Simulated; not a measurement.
Sr3ScB3O9 — field gradients at the nuclei

The cell is a COD entry, its atoms then relaxed with PBE in this cell.

```yaml
crystal:
  lattice:
    - [6.06750, 3.50307, 3.06133]
    - [-6.06750, 3.50307, 3.06133]
    - [0.00000, -7.00615, 3.06133]
  atoms:
    - { symbol: Sr, position: [0.34887, 0.73872, 0.83804] }
    - { symbol: Sr, position: [0.83804, 0.34887, 0.73872] }
    - { symbol: Sr, position: [0.73872, 0.83804, 0.34887] }
    - { symbol: Sr, position: [0.65113, 0.26128, 0.16196] }
    - { symbol: Sr, position: [0.16196, 0.65113, 0.26128] }
    - { symbol: Sr, position: [0.26128, 0.16196, 0.65113] }
    - { symbol: Sc, position: [0.50000, 0.50000, 0.50000] }
    - { symbol: Sc, position: [0.00000, 0.00000, 0.00000] }
    - { symbol: B, position: [0.96027, 0.71010, 0.62968] }
    - { symbol: B, position: [0.62968, 0.96027, 0.71010] }
    - { symbol: B, position: [0.71010, 0.62968, 0.96027] }
    - { symbol: B, position: [0.03973, 0.28990, 0.37032] }
    - { symbol: B, position: [0.37032, 0.03973, 0.28990] }
    - { symbol: B, position: [0.28990, 0.37032, 0.03973] }
    - { symbol: O, position: [0.01656, 0.73967, 0.82681] }
    - { symbol: O, position: [0.82681, 0.01656, 0.73967] }
    - { symbol: O, position: [0.73967, 0.82681, 0.01656] }
    - { symbol: O, position: [0.98344, 0.26033, 0.17319] }
    - { symbol: O, position: [0.17319, 0.98344, 0.26033] }
    - { symbol: O, position: [0.26033, 0.17319, 0.98344] }
    - { symbol: O, position: [0.19074, 0.44553, 0.92055] }
    - { symbol: O, position: [0.92055, 0.19074, 0.44553] }
    - { symbol: O, position: [0.44553, 0.92055, 0.19074] }
    - { symbol: O, position: [0.80926, 0.55447, 0.07945] }
    - { symbol: O, position: [0.07945, 0.80926, 0.55447] }
    - { symbol: O, position: [0.55447, 0.07945, 0.80926] }
    - { symbol: O, position: [0.43344, 0.49312, 0.21551] }
    - { symbol: O, position: [0.21551, 0.43344, 0.49312] }
    - { symbol: O, position: [0.49312, 0.21551, 0.43344] }
    - { symbol: O, position: [0.56656, 0.50688, 0.78449] }
    - { symbol: O, position: [0.78449, 0.56656, 0.50688] }
    - { symbol: O, position: [0.50688, 0.78449, 0.56656] }
```

Atoms are numbered from 1 in the order listed; like atoms form one site, named after its first atom.

Level of theory: DFT, PBE, plane waves and PAW, scalar-relativistic, 420 eV cutoff, Γ-centred 3×3×3 k-points, Fermi–Dirac smearing 0.02 eV.

Conventions: |V_zz| ≥ |V_yy| ≥ |V_xx|, η = (V_xx − V_yy)/V_zz, C_Q = eQV_zz/h. Directions are in the Cartesian axes of the cell vectors above, for the atom listed; none is given where the gradient is under 0.02 or η is above 0.95.

(1) Which values are expected at the nuclei?

Answers

(1) 

| site | first atom | first shell | V_zz (10²¹ V/m²) | η | direction of V_zz (x, y, z) |
| --- | --- | --- | --- | --- | --- |
| Sr | 1 | 9 O at 2.50–2.85 Å | -4.41 | 0.51 | 0.43 0.90 0.00 |
| Sc7 | 7 | 6 O at 2.08 Å | 1.33 | 0.00 | 0.00 0.00 1.00 |
| Sc8 | 8 | 6 O at 2.14 Å | -1.09 | 0.00 | 0.00 0.00 1.00 |
| B | 9 | 3 O at 1.37–1.39 Å | 2.56 | 0.17 | 0.99 -0.03 -0.16 |
| O15 | 15 | 1 B at 1.39 Å, 1 Sc at 2.14 Å, angle 114°; also 2 Sr at 2.52–2.76 Å | -5.83 | 0.76 | 0.22 0.64 0.74 |
| O21 | 21 | 1 B at 1.37 Å; also 4 Sr at 2.50–2.85 Å | -6.20 | 0.45 | -0.27 0.16 0.95 |
| O27 | 27 | 1 B at 1.39 Å, 1 Sc at 2.08 Å, angle 135°; also 3 Sr at 2.71–2.76 Å | -5.58 | 0.80 | 0.81 -0.55 -0.23 |

An axis of threefold or higher order runs through Sc7 and Sc8, so V_zz lies along it and η is zero. At B V_zz stands upright on the plane through its three neighbours (within 1°).

Without spin–orbit coupling (the program notes it for Sr) the gradients can shift by some per cent, and by up to a factor of two, as the program warns.

The relaxation (6 steps) took 2.3 min of wall time (2.3 min of CPU time) and 0.83 GiB at its peak, on 1 thread of Arm Neoverse V2 (aarch64; 8 cores open to the job, memory cap 3.0 GiB, no GPU), a shared host with a load of 0.7 a core.
